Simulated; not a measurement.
Space group P6_3/mmc (No. 194). a = 5.407 Å, b = 5.407 Å, c = 6.768 Å, α = 90.00°, β = 90.00°, γ = 120.00°
```csv
atom,site,symmetry,x,y,z
Y,2d,-6m2,0.3333,0.6667,0.7500
Y,2a,-3m.,0.0000,0.0000,0.0000
In,2c,-6m2,0.3333,0.6667,0.2500
```

Equation of state of this Y2In structure (not necessarily the ground state), with shape and atoms relaxed at each volume where symmetry leaves them free. It has no gap at any of these volumes. Level of theory: DFT PBE, scalar-relativistic, plane waves, PAW.

Plane waves to 420 eV, a k mesh through Γ of 12×12×6 on the computed 6-atom cell and Gaussian smearing (0.10 eV); no spin polarisation.

```json
{"V (Å³/atom)": "25.128", "E − E(largest V) (meV/atom)": "43.28", "P (GPa)": "8.71"}
{"V (Å³/atom)": "25.984", "E − E(largest V) (meV/atom)": "3.92", "P (GPa)": "6.03"}
{"V (Å³/atom)": "26.841", "E − E(largest V) (meV/atom)": "-22.09", "P (GPa)": "3.71"}
{"V (Å³/atom)": "27.697", "E − E(largest V) (meV/atom)": "-36.48", "P (GPa)": "1.70"}
{"V (Å³/atom)": "28.554", "E − E(largest V) (meV/atom)": "-40.88", "P (GPa)": "-0.02"}
{"V (Å³/atom)": "29.411", "E − E(largest V) (meV/atom)": "-36.74", "P (GPa)": "-1.50"}
{"V (Å³/atom)": "30.267", "E − E(largest V) (meV/atom)": "-25.21", "P (GPa)": "-2.79"}
{"V (Å³/atom)": "31.409", "E − E(largest V) (meV/atom)": "0.00", "P (GPa)": "-4.24"}
```

Fit a third-order Birch–Murnaghan equation to E(V).

V0 = 28.55 Å³/atom, B0 = 53 GPa, B0' = 3.9.

Wall time of the runs with 6 atoms in the input, where recorded: PBE fixed-volume relaxation (7 runs), 59 to 81 s each; PBE cell relaxation, 81 s. They ran on one thread of Intel Xeon Platinum 8375C (Ice Lake). Launch command: `dft run input.yaml --threads 1 --pin off --max-ram 2560MiB --backend cpu --events-out ev --progress --plain --runs-dir out`. This isn't a like-for-like benchmark. The hosts were shared, and the program was a development build.
